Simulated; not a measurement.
Set up this calculation, as the native input.

```yaml
Task: projected density of states
Functional: r2SCAN
Potentials_or_basis: built-in PAW
Cutoff: "500 eV (not typed: the program's choice for these potentials)"
k_mesh: 9 × 9 × 9
Occupations: fermi-dirac, width 0.05 eV
Spin: no spin polarisation
Hubbard_terms: W d U = 6 eV
Hubbard_projectors: ortho-atomic (the default)
Double_counting: fll (the default)
```

The system is BW.

```
CELL_PARAMETERS angstrom
1.58091 -4.24112 0.00000
1.58091 4.24112 0.00000
0.00000 0.00000 3.09513
ATOMIC_POSITIONS crystal
W 0.14461 0.85539 0.25000
W 0.85539 0.14461 0.75000
B 0.43898 0.56102 0.25000
B 0.56102 0.43898 0.75000
```

The cell comes from a database or a generator and needn't be the stable form of this composition.

One way to write it, as run:

input.yaml

```yaml
crystal:
  lattice:
    - [1.58090606, -4.24111568, 0.0]
    - [1.58090606, 4.24111568, 0.0]
    - [0.0, 0.0, 3.0951265]
  atoms:
    - { symbol: W, position: [0.14461477, 0.85538523, 0.25] }
    - { symbol: W, position: [0.85538523, 0.14461477, 0.75] }
    - { symbol: B, position: [0.43897816, 0.56102184, 0.25] }
    - { symbol: B, position: [0.56102184, 0.43897816, 0.75] }
hamiltonian:
  xc: r2scan
  pseudopotentials: { kind: paw }
  hubbard: { sites: [{ species: W, l: d, u_eff: 6.0 }] }
kpoints:
  mp_grid: { grid: [9, 9, 9] }
scf:
  occupations: { method: fermi_dirac, width: 0.05 }
  n_extra_bands: 10
output:
  forces: true
  stress: true
  eigenvalues: true
  dos: { projected: true, de: 0.05, nscf_kmesh: { grid: [14, 14, 14] } }
```

Potentials or basis: built-in PAW.

Run with:

```bash
$ dft run input.yaml --threads 2 --pin off --max-ram 5632MiB --backend cpu --events-out ev --progress --plain --runs-dir out
```

It gave:

| Item | Value |
| --- | --- |
| Pressure | 1.6 GPa |
| Largest force | 0.158 eV/Å |
| Band gap on the k mesh | none (metal or under the smearing width) |
| Density of states at the Fermi level | 1.25 states/eV per cell |

Caveat: U without spin polarisation on a metal has little footing; the PAW data sets come from PBE, with cores solved anew for the run's functional, which leaves a small shift of forces and pressure; the U is typed as a test and isn't derived for this compound; the density of states is complete only up to the lowest level of the last band computed.

Run time: 30 s on 2 threads of Arm Neoverse V1, with other jobs on the host, peak memory 0.87 GiB.
